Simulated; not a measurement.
## Two-dimensional strain map in Li2O

These are results of DFT PBE, scalar-relativistic, plane waves, PAW, not measurements. Settings: plane waves to 420 eV, k-mesh 8×8×8 (Γ-centred), Gaussian smearing 0.05 eV. No spin polarisation. Energies are free energies at this smearing, counted from the undisturbed cell; pressure is positive in compression.

The undisturbed cell (as given, not relaxed at this level; it stands at 0.4 GPa):

```xyz
3
Lattice="0.0000 2.3095 2.3095 2.3095 0.0000 2.3095 2.3095 2.3095 0.0000" Properties=species:S:1:pos:R:3 pbc="T T T"
Li    1.1547    1.1547    1.1547
Li    3.4642    3.4642    3.4642
O     0.0000    0.0000    0.0000
```

The cell is strained by p along both x and y and by q along z, fractional coordinates fixed. Points are written (p, q).

Energy above the undisturbed cell in meV/atom (a dash: not computed):

```csv
p \ q,-0.030,-0.015,0.000,0.015,0.030
-0.030,20.0,14.7,12.1,12.0,14.4
-0.015,9.8,5.3,3.3,3.7,6.5
0.000,5.4,1.5,0.0,?,4.0
0.015,6.4,?,?,?,6.6
0.030,12.3,9.3,8.6,10.1,13.7
```

Problem. Fill in the withheld energies.

Solution. (0.000, 0.015): 0.9; (0.015, -0.015): 3.0; (0.015, 0.000): 2.0; (0.015, 0.015): 3.2.

Cost: 25 of the runs behind this (PBE single point; inputs of 3 atoms) took 0.71 to 1.9 s of wall time each (median 1.1 s), on one thread of Arm Neoverse V1. Launch command: `dft run input.yaml --threads 1 --pin off --max-ram 2560MiB --backend cpu --events-out ev --progress --plain --runs-dir out`. The hosts were shared, and the program was a development build.
